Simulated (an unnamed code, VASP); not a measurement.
# Si54HC54 (start site: H_i (antibonding, by C)): VASP beside the unnamed code

Wanted: the spread between two codes on one cell, functional and k mesh. The cell is taken from a series of runs on this material, whose earlier steps may have relaxed, scaled, displaced or heated it; both programs get it as it stands.

Program: the unnamed code. Level of theory: plane waves, with VASP 6.6.1 beside it; r2SCAN. Results are calculated unless marked as measured.

**1. Set-up**

The cell holds 109 atoms: 54 Si, 54 C and 1 H. Its edges and angles: a = 9.375 Å, b = 9.375 Å, c = 15.334 Å, α = 90.0°, β = 90.0°, γ = 120.0°. It derives from SiC (SiC (P6_3mc)). Nearest the centre at fractional (0.491, 0.509, 0.566): H109 at 1.10 Å, C83 at 1.23 Å, Si53 at 1.93 Å, Si29 at 1.94 Å, C89 at 2.31 Å, C65 at 2.31 Å, C81 at 2.36 Å, Si27 at 2.44 Å.

**2. The unnamed code: single point, r2SCAN**

The unnamed code runs on its PAW soft_1 files.

With cell and atoms fixed, the geometry can't cause a difference; cores, projectors, grids and the points listed under the comparison can.

The input, input.yaml:

```yaml
crystal:
  checkpoint: "../qm1_M2.relax.run"
  host: checkpoint
basis:
  ecutwfc: 500
  xc_grid: 2
hamiltonian:
  xc: r2scan
  pseudopotentials: { kind: paw, paw: { folder: soft_1 } }
kpoints:
  mp_grid: { grid: [2, 2, 2], shift: [0.5, 0.5, 0.5] }
scf:
  occupations: { method: fermi_dirac, width: 0.01 }
  max_iter: 80
output:
  forces: true
  eigenvalues: true
  charged_corrections: { defect_position: [0.490717, 0.509283, 0.565909] }
checkpoint:
  read: "../qm1_M2.relax.run"
  write: "../qm1_M2.point_neutral.run"
  compress: false
  write_wavefunctions: false
  write_every: 100000
magnetization:
  spin_polarized: true
  initial_magnetization: 1
  spin_locking: { lock_magnetization: hard }
```

On the command line:

```console
$ dft run input.yaml --threads 8 --pin off --max-ram 15073MiB --backend cpu --events-out ev --progress --plain --runs-dir out
```

Numbers of over 12 decimals in the logs are rounded to 6 here.

Output:

```text
Warning: This run holds its total moment fixed (magnetization.spin_locking.lock_magnetization: hard) and mixes its density by anderson or broyden (scf.mixing.algorithm, typed or taken by auto). Slabs with a fixed moment have converged under broyden above another state at the same moment, at the default mixing steps and at smaller ones, and under scf.lower_state_search: standard, light or off a state that such a mixer [...]
checkpoint.read: neither the saved density nor the saved orbitals are used: the state is of another total charge, and does not settle where this run's electrons and spins go. The run starts from its atoms. Which states do: the manual's quickstart, A charge series.
crystal.checkpoint: the structure is that of <dir>, a `relax` run, at its step 19: its result, under r2scan at a charge of -1 e; 109 atoms read, 0 with a starting moment; this deck's charge is 0 e; no density is read with it (checkpoint.read); crystal.structure_sha256 for this input is
Engine: dft, aarch64-unknown-linux-gnu
Pseudopotentials: kind: paw
Pseudopotential: Si, paw, valence charge 4, recommended cutoff 500 eV (meta_gga), soft_1/Si.paw
Pseudopotential: C, paw, valence charge 4, recommended cutoff 500 eV (meta_gga), soft_1/C.paw
Pseudopotential: H, paw, valence charge 1, recommended cutoff 500 eV (meta_gga), soft_1/H.paw
Functional definition: r2SCAN
  parameter k0 = 0.174
  parameter k1 = 0.065
  parameter a1 = 4.9479
  exchange = r2scan_x(k0 = k0, k1 = k1, a1 = a1)
  correlation = r2scan_c
Crystal: 109 atoms, lattice volume = 1167.076 Å³
Basis set: ecut = 500 eV, 29623 PW (Γ), exchange–correlation on 144×144×240 points (8 copies of the dense FFT grid, shifted against one another)
Bands: 326, of which v1, the nominal top of the filled ones, is band 217 counted from 1 (216 counted from 0)
Symmetry: 1 space group operations
Space group: P1 (ITA 1), of the structure as read, at distance tolerance 1.1e-4 Å
Magnetic group: BNS 1.1 (UNI 1), of the structure as read, at distance tolerance 1.1e-4 Å
k-points: 4 of 8 (time reversal used)
Non-local potential: Si, projectors of the file, l = 0: 2, l = 1: 2, l = 2: 1
Non-local potential: C, projectors of the file, l = 0: 2, l = 1: 2, l = 2: 1
Non-local potential: H, projectors of the file, l = 0: 2, l = 1: 1
PAW form: soft (Blöchl's): semilocal exchange-correlation on the pseudo side does not see the compensation charge
PAW frozen core: Si, regenerated for the run's functional (the file was generated under x = pbe(κ = 0.804, μ = 0.219515), c = pbe(β = 0.066725))
PAW frozen core: C, regenerated for the run's functional (the file was generated under x = pbe(κ = 0.804, μ = 0.219515), c = pbe(β = 0.066725))
PAW one-centre angular grid: Si, 302 points (default); XC on 160 Gauss nodes
PAW one-centre angular grid: C, 302 points (default); XC on 219 of its mesh's 2255 points in the sphere
PAW one-centre angular grid: H, 302 points (default); XC on 160 Gauss nodes
Initial density: superposition of atomic densities (chi_scale 0.1, normalization cell)
Starting moments: Σ|m| = 1 μB on 109 of 109 sites
Initial wavefunctions: pseudopotential atomic-orbital guess
Functional: x = r2scan, c = r2scan; τ floored in thin density (d = 2e-4 eV/Å³)
SCF iter   1: F=—  HF=-48213.161287 eV  |F-HF|=—  |Δ(HF+E_count)|=         —  Δρ=6.88e-2 (↑6.84e-2 ↓6.88e-2)  dr2=2.77e2  dr2_τ=6.97e0  dr2_m=5.53e-2  M=1.000 μB ∫|m|=1.005 μB  β_m=1.20  ethr=3.10e-3  ⟨swp⟩=6.0  Hψ=11996  notcnv=0  defer=493
preconditioner: auto → Resta (q_TF=auto, 2.313 Å⁻¹)  ε∞=3.9  [insulator: Δε(μ)=0.747 eV  Ē_g=13.276 eV  σ=0.010 eV  W_gap=1.00  n_scr=244 (ndim 8)  ℏωp=22.6 eV  f_vac=0.000  D(μ)=0.00/eV (n_scr^D=0)  ε∞_Penn≈3.9]
spin=Collinear: Resta preconditioning applied to the charge; magnetization (m = ρ↑ − ρ↓) channel mixes plain (no charge-response kernel on spin).
SCF iter   2: F=—  HF=-48158.320493 eV  |F-HF|=—  |Δ(HF+E_count)|=    5.48e1  Δρ=3.98e-2 (↑3.98e-2 ↓3.98e-2)  dr2=8.97e1  dr2_τ=3.72e-1  dr2_m=1.48e-3  M=1.000 μB ∫|m|=1.100 μB  β_m=1.20  ethr=3.10e-3  ⟨swp⟩=3.0  Hψ=4808  notcnv=0  defer=830  κ⁻¹=1.0e0(r=1)
SCF iter   3: F=—  HF=-48142.364322 eV  |F-HF|=—  |Δ(HF+E_count)|=    1.60e1  Δρ=1.55e-2 (↑1.55e-2 ↓1.55e-2)  dr2=7.79e0  dr2_τ=3.42e-2  dr2_m=8.93e-4  M=1.000 μB ∫|m|=1.178 μB  β_m=1.20  ethr=3.10e-3  ⟨swp⟩=3.0  Hψ=4190  notcnv=0  defer=830  κ⁻¹=6.0e-2(r=2)
[...]
k-point 2 ↑: bands = [... 213 lower, 8.5821, 8.6121, 8.7875, 10.4108, 11.5502, 11.7433, 12.1034, 12.1239, ... 105 higher]
  k-point 3 ↓: bands = [... 213 lower, 8.5885, 8.6269, 8.7948, 11.3658, 11.5142, 11.8917, 12.1414, 12.2261, ... 105 higher]
```

It took 4 min on 8 threads of Arm Neoverse V2, shared host; peak memory 11 GiB.

The column dr2 measures how far the density is from self-consistency, as an energy; F and HF (Harris–Foulkes) agree once it is small.

**3. VASP: single point, r2SCAN**

The same cell, functional, mesh and smearing now go to VASP, with its own data sets.

Lines of VASP's logs that name or quote its potential files are left out.

The input, INCAR:

```
SYSTEM = Si54HC54
PREC = Accurate
ENCUT = 580
EDIFF = 1E-06
NELM = 200
ISMEAR = -1
SIGMA = 0.01
LREAL = Auto
ALGO = Normal
METAGGA = R2SCAN
LASPH = .TRUE.
NBANDS = 292
ISPIN = 2
MAGMOM = 0 0 0 0 0 0 0 0 0 0 0 0 0 0 0 0 0 0 0.01 0 0 0 0 0 0.01 0 0.07 0 0 0 0 0 0 0 0 0 0 0 0 0 0 0 0.01 0 0 0 0 0 0 0 0 0 0 0 -0 0 0 0 0 0 0 0 0 0 0 0 0.01 0 0 0 0 0 0.01 0 0.01 0 0 -0 0.01 -0 0.01 0 0.01 -0 0.01 0 0 0 0 0 0 0 0 0 -0 0 0.01 -0 0.01 0 0 -0 0.01 -0 0 0 0 0 0
LORBIT = 11
LWAVE = .FALSE.
LCHARG = .FALSE.
ISIF = 2
ISYM = 0
NUPDOWN = 1
GGA_COMPAT = .FALSE.
LMIXTAU = .TRUE.
```

The input, POSCAR:

```
Si54HC54
1.0
    9.3745348521      0.0000000000      0.0000000000
   -4.6872674261      8.1185853306      0.0000000000
    0.0000000000      0.0000000000     15.3344823687
Si C H
54 54 1
Direct
    0.1114900179      0.2215971738      0.8332064594
    0.2199805608      0.1108745982      0.3311251174
    0.2214732225      0.1114868617      0.6659043396
[... 1 atom line left out ...]
    0.9987664306      0.0005160071      0.4990287425
[... 2 atom lines left out ...]
    0.2196846849      0.4456164884      0.3312032326
    0.2218630756      0.4440709419      0.6662247817
[... 1 atom line left out ...]
    0.9986275083      0.3339918007      0.4990462263
[... 3 atom lines left out ...]
    0.2222239066      0.7778684796      0.6660697841
[... 1 atom line left out ...]
    0.9987688006      0.6674321207      0.4987721870
[... 1 atom line left out ...]
    0.4447765591      0.2208270227      0.8357505510
[... 1 atom line left out ...]
    0.5557499531      0.1111593132      0.6660468172
[... 1 atom line left out ...]
    0.3321631174      0.0007812915      0.4987575879
[... 1 atom line left out ...]
    0.4448810607      0.5553506204      0.8358651779
    0.5540276287      0.4450760889      0.3309011052
    0.5558887807      0.4442964310      0.7090950782
[... 1 atom line left out ...]
    0.3276332684      0.3317075547      0.4948135340
[... 2 atom lines left out ...]
    0.5537350170      0.7796158544      0.3312065227
    0.5557443262      0.7780486725      0.6662431718
[... 1 atom line left out ...]
    0.3321281241      0.6672477955      0.4988293531
[... 5 atom lines left out ...]
    0.6653000978      0.0006757757      0.4990322589
[... 1 atom line left out ...]
    0.7796567492      0.5556899039      0.8357614980
[... 1 atom line left out ...]
    0.8890055844      0.4444071488      0.6660479100
[... 1 atom line left out ...]
    0.6675144057      0.3320177877      0.4949703360
[... 2 atom lines left out ...]
    0.8881997671      0.7791119664      0.3311382480
    0.8886142012      0.7786134088      0.6659303227
[... 1 atom line left out ...]
    0.6675707901      0.6716169356      0.4948213915
[... 3 atom lines left out ...]
    0.1115279182      0.2224865175      0.7080742924
[... 1 atom line left out ...]
    0.2217344583      0.1122050324      0.5406578000
[... 3 atom lines left out ...]
    0.1111998411      0.5552469875      0.7076102453
[... 1 atom line left out ...]
    0.2217017224      0.4445129823      0.5408626210
[... 5 atom lines left out ...]
    0.2214300860      0.7782826784      0.5410722617
[... 3 atom lines left out ...]
    0.4408251707      0.2150594447      0.7100869204
[... 1 atom line left out ...]
    0.5548466941      0.1124049604      0.5409033880
[... 2 atom lines left out ...]
    0.3290431248      0.3333843045      0.3710964214
    0.4414942779      0.5586922814      0.7105043578
[... 1 atom line left out ...]
    0.5542485554      0.4449545285      0.5228117196
[... 2 atom lines left out ...]
    0.3315241562      0.6677857525      0.3735853156
    0.4446800157      0.8888051607      0.7076133655
[... 1 atom line left out ...]
    0.5547628400      0.7775647101      0.5408721082
[... 8 atom lines left out ...]
    0.6656565292      0.3334046826      0.3712681054
    0.7852278691      0.5594717663      0.7101549813
[... 1 atom line left out ...]
    0.8872608518      0.4448291526      0.5409212175
[... 2 atom lines left out ...]
    0.6656734863      0.6699941011      0.3711263700
    0.7777163580      0.8887075054      0.7080457358
[... 1 atom line left out ...]
    0.8870965757      0.7775507103      0.5406813631
[... 1 atom line left out ...]
    0.5531846799      0.4464259552      0.5938341199
```

The input, KPOINTS:

```
Points of the shifted mesh
8
Reciprocal
 0.2500000000  0.2500000000  0.2500000000 1
 0.2500000000  0.2500000000  0.7500000000 1
 0.2500000000  0.7500000000  0.2500000000 1
 0.2500000000  0.7500000000  0.7500000000 1
 0.7500000000  0.2500000000  0.2500000000 1
 0.7500000000  0.2500000000  0.7500000000 1
 0.7500000000  0.7500000000  0.2500000000 1
 0.7500000000  0.7500000000  0.7500000000 1
```

Potentials, in the order of the species: Si, C and H (PBE family, release 64).

On the command line:

```console
$ export OMP_NUM_THREADS=3
$ mpirun -np 1 vasp_std
```

Output:

```text
[banner, memory and clock lines left out]
running    1 mpi-ranks, on    1 nodes
[...]
Offloading initialized ...    1 GPUs detected
[...]
|                                                                             |
|               ----> ADVICE to this user running VASP <----                  |
|                                                                             |
|     You enforced a specific xc type in the INCAR file but a different       |
|     [... a line on the potential file left out ...]
|     I HOPE YOU KNOW WHAT YOU ARE DOING!                                     |
|                                                                             |

 LDA part: xc-table for (None), standard interpolation
 POSCAR, INCAR and KPOINTS ok, starting setup
[...]
entering main loop
       N       E                     dE             d eps       ncg     rms          rms(c)
DAV:   1     0.120424738764E+04    0.12042E+04   -0.21589E+05  9344   0.151E+03
DAV:   2    -0.102962380048E+04   -0.22339E+04   -0.21040E+04 11368   0.253E+02
DAV:   3    -0.119677269330E+04   -0.16715E+03   -0.16524E+03 11416   0.639E+01
DAV:   4    -0.120088494870E+04   -0.41123E+01   -0.40911E+01 11296   0.108E+01
[...]
DAV:  15    -0.104297385612E+04   -0.75125E-05   -0.10589E-05 11600   0.638E-03    0.103E-02
DAV:  16    -0.104297385301E+04    0.31029E-05   -0.15628E-06  6424   0.269E-03    0.469E-03
DAV:  17    -0.104297385359E+04   -0.57528E-06   -0.91530E-07  6088   0.171E-03
   1 F= -.10429739E+04 E0= -.10429739E+04  d E =-.624816E-12  mag=     0.9976
```

Hardware: 1 × NVIDIA H100 80GB HBM3 (shared with other runs) with 1 MPI rank × 3 threads of AMD EPYC 7R13 (Zen 3), shared host.

From OUTCAR (step 3):

```text
  energy  without entropy=    -1042.9738535901  energy(sigma->0) =    -1042.97385359

 magnetization (x)
# of ion       s       p       d       tot
------------------------------------------
    1        0.000   0.001   0.000   0.002
    2        0.000   0.000   0.000   0.000
    3        0.001   0.004   0.000   0.005
    4        0.000   0.001   0.000   0.001
    5        0.000   0.001   0.000   0.001
    6        0.000  -0.000   0.000  -0.000
[...]
107        0.001   0.000   0.000   0.001
  108        0.001   0.002   0.000   0.003
  109       -0.003   0.006   0.000   0.003
--------------------------------------------------
tot          0.083   0.294   0.000   0.376
```

The run ends at a pressure of -8.45 GPa, with forces up to 0.28 eV/Å.

**4. Side by side**

Known differences besides the potentials themselves: VASP starts from the moments at which the unnamed code ended; VASP keeps PBE cores, the unnamed code makes them for the functional; the cutoff is 500 eV in the unnamed code and 580 eV in VASP (PREC = Accurate, projectors in real space); site moments are counted in spheres of each program's own size. Total energies have different zeros and are not compared.

Both answers:

| quantity | unnamed code | VASP | difference |
| --- | --- | --- | --- |
| total moment, fixed by the input (μB) | 1.00 | 1.00 | 0.00 |
| moment on Si27 (μB) | 0.07 | 0.17 | -0.10 |

Forces on 10 of the 109 atoms, those with the largest forces and the largest differences (eV/Å; atoms numbered as in POSCAR):

| atom | unnamed code x, y, z | VASP x, y, z |
| --- | --- | --- |
| Si2 | -0.146, 0.113, 0.208 | -0.148, 0.114, 0.203 |
| Si4 | -0.180, 0.101, 0.104 | -0.178, 0.105, 0.104 |
| Si26 | -0.143, 0.089, 0.204 | -0.143, 0.089, 0.201 |
| Si28 | -0.176, 0.111, 0.103 | -0.174, 0.110, 0.099 |
| Si50 | -0.156, 0.085, 0.206 | -0.158, 0.083, 0.200 |
| Si52 | -0.174, 0.124, 0.094 | -0.176, 0.122, 0.095 |
| Si53 | 0.008, -0.041, 0.016 | 0.006, -0.049, 0.022 |
| C56 | 0.168, -0.083, -0.119 | 0.169, -0.084, -0.119 |
| C83 | -0.028, 0.033, -0.072 | -0.027, 0.033, -0.144 |
| H109 | 0.003, -0.007, -0.004 | 0.002, -0.006, 0.063 |

The forces differ by 5.9 meV/Å r.m.s., which is 8.3 % of the r.m.s. force of 0.070 eV/Å (both taken over all components). The total moments and the pattern agree; the site moments differ because the programs count them in spheres of different size.

**5. Results**

| Quantity | Value |
| --- | --- |
| r.m.s. force difference (single point, r2SCAN) | 5.9 meV/Å |

**Reading.** The r.m.s. force difference is 5.9 meV/Å (single point, r2SCAN), within the 12 meV/Å picked in this series as the mark of a large difference. How closely two codes agree says nothing of how well the functional describes the real material.

[Lines on the potential files, build, host, timing and source positions are cut from VASP's logs without a mark.]

[Logs are printed without paths, hosts, clocks, repeated set-up lines and the standing remarks that a program may print on its own settings, such as how far it seeks lower states.]

[Hosts, paths, dates, database ids (printed as entryN), source tags and the programs' standing remarks are cut or masked in the printed files.]

[VASP runs that did not converge can be left out without a line of their own.]
